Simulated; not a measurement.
## HgTe (P3_121), random displacements

Level of theory: DFT r2SCAN, scalar-relativistic, plane waves, PAW. The runs took a 500 eV cutoff, a Γ-centred 6×6×4 mesh and Gaussian smearing (0.05 eV). Spin–orbit coupling is left out, which matters for the heavy elements here. No spin polarisation. Energies are free energies at this smearing, counted from the undisturbed cell; pressure is positive in compression.

Zero of the scan (as given, not relaxed at this level; this form isn't the usual structure):

```
Hg Te
1.0
     4.65544    0.00000    0.00000
    -2.32772    4.03173    0.00000
     0.00000    0.00000   10.42319
Hg Te
3 3
Cartesian
  0.7359 1.2746 0.0000
  -1.5918 2.7571 6.9488
  3.1837 0.0000 3.4744
  1.1303 1.9577 5.2116
  -1.1974 2.0740 1.7372
  2.3949 0.0000 8.6860
```

The atoms are displaced (Å, in the unstrained cell):

```
atom ux uy uz
 Hg1  -0.008   0.027  -0.022
 Hg2  -0.042   0.033  -0.058
 Hg3  -0.023   0.043   0.019
 Te4   0.006   0.032  -0.014
 Te5   0.032  -0.067   0.026
 Te6   0.034  -0.068   0.050
```

Strain (Voigt, engineering shear): (-0.0199, -0.0446, 0.0093, 0.0854, -0.0853, 0.0163).

(1) What are the energy change, the stress and the forces?

## Answers

(1) ΔE = 100.5 meV/atom; stress (xx, yy, zz, yz, xz, xy; compression positive) (1.52, 7.20, 4.78, -5.11, 1.68, 0.99) GPa; gap on the mesh 0.59 eV.
```csv
atom,Fx (eV/Å),Fy,Fz
Hg1,0.21,-0.09,0.04
Hg2,0.76,0.40,0.82
Hg3,-0.25,-0.13,0.07
Te4,-0.56,-1.60,0.60
Te5,0.14,1.35,-1.61
Te6,-0.30,0.07,0.08
```

Cost: 1 run of about 2.1 core-minutes, on Oxide Virtual Turin-like Processor (Zen 5) (shared hosts).